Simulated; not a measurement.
Wanted: the native input for a run.

* Task: relaxation of cell and atoms
* Functional: PBEsol
* Potentials or basis: built-in PAW
* Cutoff: 420 eV (not typed: the program's choice for these potentials)
* k mesh: 10 × 10 × 10
* Occupations: fermi-dirac, width 0.05 eV
* Spin: collinear spin, ferromagnetic start
* Starting moments: [0.0, 0.0, 0.0, 3.0, 3.0] μB
* Target pressure: 10 GPa
* Target pressure (GPa): 10

The system is CsFe2As2.

```
Cs As Fe
1.0
    -1.83584    1.83584    8.00644
     1.83584   -1.83584    8.00644
     1.83584    1.83584   -8.00644
Cs As Fe
1 2 2
Direct
  0.00000 0.00000 0.00000
  0.34437 0.34437 0.00000
  0.65563 0.65563 0.00000
  0.25000 0.75000 0.50000
  0.75000 0.25000 0.50000
```

The cell is a database's computed one.

One way to write it, as run:

input.yaml

```yaml
crystal:
  lattice:
    - [-1.8358357573, 1.8358357573, 8.0064421533]
    - [1.8358357573, -1.8358357573, 8.0064421533]
    - [1.8358357573, 1.8358357573, -8.0064421533]
  atoms:
    - { symbol: Cs, position: [0.0, 0.0, 0.0] }
    - { symbol: As, position: [0.34436788, 0.34436788, 0.0] }
    - { symbol: As, position: [0.65563212, 0.65563212, 0.0] }
    - { symbol: Fe, position: [0.25, 0.75, 0.5], spin: 3.0 }
    - { symbol: Fe, position: [0.75, 0.25, 0.5], spin: 3.0 }
hamiltonian:
  xc: pbesol
  pseudopotentials: { kind: paw }
magnetization:
  spin_polarized: true
kpoints:
  mp_grid: { grid: [10, 10, 10] }
scf:
  occupations: { method: fermi_dirac, width: 0.05 }
output:
  forces: true
  stress: true
  eigenvalues: true
relax:
  f_tol: 0.01
  max_steps: 40
  cell: { stress_tol: 0.05, p_target: 10.0 }
```

Potentials or basis: built-in PAW.

Command:

```console
$ dft run input.yaml --threads 2 --pin off --max-ram 5632MiB --backend cpu --events-out ev --progress --plain --runs-dir out
```

It gave:

```
Relaxed volume                                         : 18.14 Å³/atom
Relaxed cell                                           : a = 7.599 Å, b = 7.599 Å, c = 7.599 Å, α = 152.93°, β = 152.93°, γ = 38.66°
Space group after relaxing (to 0.05 Å)                 : I4/mmm (No. 139)
Energy change on relaxing (the enthalpy is what falls) : +42.6 meV/atom
Ionic steps                                            : 7
Pressure after relaxing                                : 10.0 GPa
Band gap on the k mesh                                 : none (metal or under the smearing width)
Net moment                                             : 1.66 μB per cell
Absolute moment                                        : 2.22 μB per cell
Site moments                                           : Cs -0.02; As -0.06; Fe +0.93 μB
```

Caveat: the volume moved by over 15 %; the plane-wave basis is chosen anew once the cell has moved, so the energies of steps on either side of that aren't comparable; only a ferromagnetic start was run, and an antiferromagnetic order may lie lower in energy; the PAW data sets come from PBE, with cores solved anew for the run's functional, which leaves a small shift of forces and pressure.

Wall time 8.9 min on 2 threads of Arm Neoverse N1, on a shared host, peak memory 0.99 GiB.
